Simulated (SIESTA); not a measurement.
# Cu2AgO4 in SIESTA: the effect of Hubbard term

Cu2AgO4, a slab with vacuum:

```
O Cu Ag
1.0
     3.03910    0.00000    0.00000
    -1.51955    2.63194    0.00000
     0.00000    0.00000   23.25892
O Cu Ag
4 2 1
Direct
  0.00000 0.00000 0.32246
  0.66667 0.33333 0.41112
  0.66667 0.33333 0.58888
  0.33333 0.66667 0.67754
  0.33333 0.66667 0.36679
  0.00000 0.00000 0.63321
  0.66667 0.33333 0.50000
```

Alike in all runs:

```yaml
Program: SIESTA 5.4.2
Task: density of states
Functional: PBE
Potentials_or_basis: PseudoDojo 0.4 standard (PBE files)
Basis: DZP (energy shift 0.003 Ry; two zetas on semicore shells)
Grid_cutoff: 800 Ry
Energy_shift: 0.003 Ry
k_mesh: 10 × 10 × 1
Occupations: fermi-dirac, width 0.05 eV
Spin: no spin polarisation
dipole_correction: yes
Hubbard_projector_method: 1
U_from_the_first_cycle: yes
broadening_eV: 0.1 eV
window_from_eV: -25 eV
window_to_eV: 5 eV
```

```csv
Hubbard term,largest force (eV/Å)
none,1.23
"Ag d U = 2 eV, Cu d U = 2 eV",1.15
"Ag d U = 4 eV, Cu d U = 4 eV",1.08
"Ag d U = 6 eV, Cu d U = 6 eV",1.00
"Ag d U = 8 eV, Cu d U = 8 eV",?
```

**Question.** What does the run with Hubbard term Ag d U = 8 eV, Cu d U = 8 eV give?

**Answer.** Largest force 0.92 eV/Å.

Worked out: A straight line through the other rows of the largest force, of slope -0.038 eV/Å per eV, extrapolates to 0.93 eV/Å, against the run's 0.92.

Caveats: the basis of atomic orbitals isn't converged, which shifts pressures, moduli and gaps; an odd number of electrons without spin polarisation forces a metal; a magnetic or distorted state may lie lower; the run has no spin polarisation; U without spin polarisation on a metal has little footing (some runs); semilocal functionals often make such compounds metallic where correlation or magnetic order opens a gap, which also shifts bond lengths (some runs).

Time and hardware: 5 timed runs behind this (inputs of 7 atoms) took 84 s to 2.9 min of wall time each (median 2.6 min), on one thread of Intel Xeon 6975P-C (Granite Rapids). The hosts were shared with other jobs.
